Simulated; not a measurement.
Input and command of a plane-wave DFT calculation:

```yaml
crystal:
  lattice:
    - [1.8005518164, 1.0395490759, 7.6438507743]
    - [-1.8005518164, 1.0395490759, 7.6438507743]
    - [0.0, -2.0790981518, 7.6438507743]
  atoms:
    - { symbol: Ga, position: [0.9975557, 0.9975557, 0.9975557] }
    - { symbol: Ga, position: [0.50249104, 0.50249104, 0.50249104] }
    - { symbol: P, position: [0.62501978, 0.62501978, 0.62501978] }
    - { symbol: As, position: [0.12493347, 0.12493347, 0.12493347] }
basis:
  ecutwfc: 420
kpoints:
  mp_grid: { grid: [12, 12, 12] }
hamiltonian:
  xc: pbesol
scf:
  occupations: { method: gaussian, width: 0.05 }
output:
  forces: true
  stress: true
  eigenvalues: true
  write_density: true
  write_potential: true
  elf: true
  volumetric_format: npy
```

```bash
dft run input.yaml --threads 1 --pin off --max-ram 2560MiB --backend cpu --events-out ev --progress --plain --runs-dir out
```

Processor: Intel(R) Xeon(R) Processor @ 2.70GHz, 1 thread, on a host shared with other jobs.

Problem. Estimate time, memory and problem size.

Solution. About 49 s on 1 thread of Intel(R) Xeon(R) Processor @ 2.70GHz (shared host), peak memory 0.62 GiB. It solves 28 bands at 189 k points (the mesh reduced by the symmetry that the task leaves, which can be less than the crystal's) with about 1657 plane waves, in 7 SCF iterations.
